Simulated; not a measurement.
# SiC with Fe replacing C, one structure, two calculations

Cell: a supercell of SiC (space group P6_3mc) built from a structure deposited in the COD, with the ions relaxed around the defect (PBE).

```xyz
48
Lattice="6.1900 0.0000 0.0000 -3.0950 5.3607 0.0000 0.0000 0.0000 15.1700" Properties=species:S:1:pos:R:3 pbc="T T T"
Si    0.0021   -0.1341    1.8137
Si   -1.6657    2.7516    1.8129
Si    3.0966    0.0014    1.8747
Si    1.6742    2.7545    1.8110
Si    0.0016   -0.0019    9.4911
Si   -1.5488    2.6835    9.4912
Si    3.0966    0.0016    9.5215
Si    1.5519    2.6835    9.4912
Si    0.0010    1.7878    4.6441
Si   -1.5436    4.4699    4.4334
Si    3.0965    1.7859    4.4338
Si    1.5470    4.4698    4.4337
Si    1.5394    0.9001   12.0029
Si    0.0013    3.5645   12.0029
Si    4.6536    0.9004   12.0029
Si    3.0963    3.5751   11.9999
Si    0.0017    1.7888   14.5651
Si   -1.5449    4.4697   14.4777
Si    3.0969    1.7867   14.4770
Si    1.5478    4.4703   14.4773
Si    1.5654    0.8855    6.9968
Si    0.0016    3.5941    6.9968
Si    4.6278    0.8855    6.9969
Si    3.0965    3.5751    6.9560
C     0.0015   -0.0343   -0.0773
C    -1.5774    2.7001   -0.0776
C     3.0964    0.0016   -0.0361
C     1.5812    2.7007   -0.0783
C     0.0016   -0.0018    7.5974
C    -1.5487    2.6833    7.5975
C     3.0966    0.0015    7.6537
C     1.5517    2.6833    7.5975
Fe    0.0056    1.7931    2.5387
C    -1.5295    4.4788    2.5408
C     3.0974    1.7693    2.5411
C     1.5332    4.4798    2.5409
C     1.5425    0.8986   10.1192
C     0.0015    3.5679   10.1192
C     4.6507    0.8987   10.1192
C     3.0965    3.5753   10.1140
C     0.0016    1.7886   12.6506
C    -1.5401    4.4720   12.6008
C     3.0964    1.7808   12.6002
C     1.5426    4.4722   12.6005
C     1.5848    0.8741    5.1284
C     0.0016    3.6164    5.1283
C     4.6080    0.8740    5.1286
C     3.0967    3.5751    5.0580
```

Sites (sets of like atoms) are named by element and the number of their first atom in this list.

First run. Method: Kohn–Sham DFT, PBE, plane waves and PAW, scalar-relativistic, collinear spin, 420 eV cutoff, Γ-centred 4×4×2 k-points, Fermi–Dirac smearing 0.01 eV, cell charge -1. Start moments as typed (μB): 5 on each Fe, none on the rest. The program fits them to the shells of the files, so those used differ somewhat.

```
site  atom  V_zz (10²¹ V/m²)     η  m (μB)
 Si1     1             -2.73  0.06    0.00
 Si2     2             -2.72  0.06    0.00
 Si4     4             -2.69  0.06    0.00
 Si9     9             -2.75  0.01    0.00
Si17    17              1.08  0.02    0.00
Si18    18              0.10  0.48    0.00
Si19    19             0.094  0.78    0.00
Si20    20             0.098  0.66    0.00
  Fe    33              2.65  0.01    0.04
 C34    34              0.50  0.39    0.00
 C35    35              0.51  0.41    0.00
 C36    36              0.51  0.40    0.00
 C45    45              0.30  0.04    0.00
 C46    46              0.30  0.03    0.00
```

Second run. The same atoms and settings, except that the functional is r2SCAN and the cutoff is 500 eV.

Task: Given the first result, estimate the second.

Result: 

```csv
site,atom,V_zz,η,change of V_zz,m (μB)
Si1,1,-3.04,0.05,-0.31,0.00
Si2,2,-3.02,0.06,-0.30,0.00
Si4,4,-2.99,0.05,-0.30,0.00
Si9,9,-3.31,0.01,-0.56,0.00
Si17,17,1.16,0.02,+0.08,0.00
Si18,18,0.13,0.14,+0.03,0.00
Si19,19,0.12,0.37,+0.02,0.00
Si20,20,0.12,0.29,+0.02,0.00
Fe,33,2.25,0.02,-0.40,0.07
C34,34,0.54,0.29,+0.04,0.00
C35,35,0.55,0.31,+0.04,0.00
C36,36,0.55,0.30,+0.04,0.00
C45,45,0.33,0.18,+0.03,0.00
C46,46,0.33,0.17,+0.03,0.00
```

The largest change of V_zz is on Si9, from -2.75 to -3.31. In per cent, |V_zz| changes by +11 to +20 on Si, -15 on Fe (all sites that start above 2). Where |V_zz| stays above 0.1, η moves most on Si18, from 0.48 to 0.14. The table leaves out 25 of the 39 sites, with |V_zz| up to 0.55; their tensors move by 0.04 at most along any direction. The statements above cover all sites. Isomer shifts (Fe against α-Fe, from the density at the nucleus and a line fitted to measured compounds for each functional; the lines scatter by about 0.1 mm/s, so smaller changes between functionals mean little): Fe -0.88 → -0.84 mm/s.

The defect repeats with the cell of 48 atoms, so it feels its images: sites between two images don't show the values beside a lone defect, and zeros or small values of η there can come from the images' arrangement. C and Si carry a gradient in the pure host already, so the values there aren't the defect's effect alone. A uniform background compensates the cell's charge. The defect cell has no gap above 0.1 eV on its mesh, so the values can hang on the smearing and the k-mesh. With these PAW files V_zz is typically within 2 to 3 % of all-electron values, but misses above 10 % occur on Fe. The run lost most of its start moments on Fe; a state with other moments may lie lower.
For the first run: The centre was started off its lattice site, so that it could distort.
For the second run: The program didn't check the stability of this electronic state in full, so a lower one may lie near.

Cost: two timed runs behind this (inputs of 48 atoms) took 12 min of wall time each, on 4 threads of Arm Neoverse V1. Launch command: `dft run input.yaml --threads 4 --pin off --max-ram 10240MiB --backend cpu --events-out ev --progress --plain --runs-dir out`. The machines were shared, and the program was a development build.
